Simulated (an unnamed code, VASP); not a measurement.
TiS2: VASP beside the unnamed code

File run.py:

```python
from ase.calculators.vasp import Vasp
from ase.dft.bandgap import bandgap
from ase.spacegroup import crystal

atoms = crystal(
    ['Ti', 'S'],
    basis=[[0.0, 0.0, 0.0], [0.6666666667, 0.3333333333, 0.75]],
    spacegroup=164,
    setting=1,
    cellpar=[3.412, 3.412, 5.695, 90.0, 90.0, 120.0],
    primitive_cell=True,
)
calc = Vasp(
    directory='calc',
    xc='pbe',
    pp='PBE',
    setups='materialsproject',
    prec='Accurate',
    encut=520,
    ediff=1e-06,
    ismear=0,
    sigma=0.05,
    lreal=False,
    lasph=True,
    nelm=100,
    algo='Normal',
    isif=2,
    lwave=False,
    lcharg=False,
    kpts=[9, 9, 5],
    gamma=True,
    nbands=18,
)
atoms.calc = calc

print('energy (eV):', atoms.get_potential_energy())
print('free energy (eV):', atoms.get_potential_energy(force_consistent=True))
print('forces (eV/A):')
print(atoms.get_forces())
print('stress (eV/A^3, Voigt):', atoms.get_stress())
print('Fermi level (eV):', calc.get_fermi_level())
gap, top, bottom = bandgap(calc)
print('band gap (eV):', gap, 'from (spin, k, band)', top, 'to', bottom)
```

Contents of input.yaml:

```yaml
crystal:
  lattice:
    - [3.412, 0.0, 0.0]
    - [-1.706, 2.9548786777, 0.0]
    - [0.0, 0.0, 5.695]
  atoms:
    - { symbol: Ti, position: [0.0, 0.0, 0.0] }
    - { symbol: S, position: [0.6666666667, 0.3333333333, 0.75] }
    - { symbol: S, position: [0.3333333333, 0.6666666667, 0.25] }
hamiltonian:
  xc: pbe
  pseudopotentials: { kind: paw }
kpoints:
  mp_grid: { grid: [9, 9, 5] }
scf:
  occupations: { method: gaussian, width: 0.05 }
output:
  forces: true
  stress: true
  eigenvalues: true
```

Alike in both runs: task single point; functional PBE; k mesh 9 × 9 × 5; occupations gaussian, width 0.05 eV; no spin polarisation.

|  | VASP | unnamed code |
| --- | --- | --- |
| version | VASP 6.6.1 | unnamed code |
| potentials or method | VASP PAW PBE potentials, release 64 (Ti_pv, S) | unnamed-code PAW |
| plane-wave cutoff (eV) | 520 | 420 |
| valence electrons in the cell | 22 | 24 |

The unnamed code gave:

- gap on the k mesh at the Fermi level (eV): none
- pressure (GPa): 0.4
- largest component of the traceless stress (GPa): 0.71
- rms of the force components (eV/Å): 0.064

Which values does VASP return?

gap on the k mesh at the Fermi level (eV): none; pressure (GPa): 0.4; largest component of the traceless stress (GPa): 0.85; rms of the force components (eV/Å): 0.054.

Atom by atom the forces differ by 0.010 eV/Å (rms over components). A gap of «none» marks a metal or a gap that the smearing closes. The two sets of potentials don't hold the same shells in valence.

Run times:

- unnamed code: 0.92 s of wall time on 2 threads of an Intel Xeon Platinum 8488C (Sapphire Rapids), started by `dft run input.yaml --threads 2 --pin off --max-ram 5632MiB --backend cpu --events-out ev --progress --plain --runs-dir out`.

Each run was timed once on a host shared with other jobs, which can slow it. A run may also have computed things that aren't shown. The unnamed code was a development build.
